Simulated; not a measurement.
**NbSiAs: the effect of functional**

NbSiAs:

```xyz
6
Lattice="3.4908 0.0000 0.0000 0.0000 3.4908 0.0000 0.0000 0.0000 7.8992" Properties=species:S:1:pos:R:3 pbc="T T T"
Nb    0.0000    1.7454    5.8786
Nb    1.7454    0.0000    2.0206
As    0.0000    1.7454    3.0673
As    1.7454    0.0000    4.8319
Si    1.7454    1.7454    0.0000
Si    0.0000    0.0000    0.0000
```

Alike in all runs:

- Program: an electronic-structure code
- Task: projected density of states
- Potentials or basis: built-in PAW
- k mesh: 8 × 8 × 4
- Occupations: fermi-dirac, width 0.05 eV
- Spin: no spin polarisation

Task: One run gave: pressure -2.0 GPa; largest force 0.27 eV/Å. Which functional did it use?
A. PBEsol
B. LDA
C. r2SCAN

Result: A.

| functional | cutoff | pressure (GPa) | largest force (eV/Å) |
| --- | --- | --- | --- |
| LDA | 420 eV | -4.9 | 0.26 |
| PBEsol | 420 eV | -2.0 | 0.27 |
| r2SCAN | 500 eV | 1.5 | 0.22 |

Caveats: the PAW data sets come from PBE, with cores solved anew for the run's functional, which leaves a small shift of forces and pressure; the density of states is complete only up to the lowest level of the last band computed.

Not every run made on this cell is shown here.

Cost: 3 timed runs behind this (inputs of 6 atoms) took 18 to 36 s of wall time each, on 2 threads of Arm Neoverse V1. Launch command: `dft run input.yaml --threads 2 --pin off --max-ram 5632MiB --backend cpu --events-out ev --progress --plain --runs-dir out`. The hosts were shared with other jobs. The program was a development build.
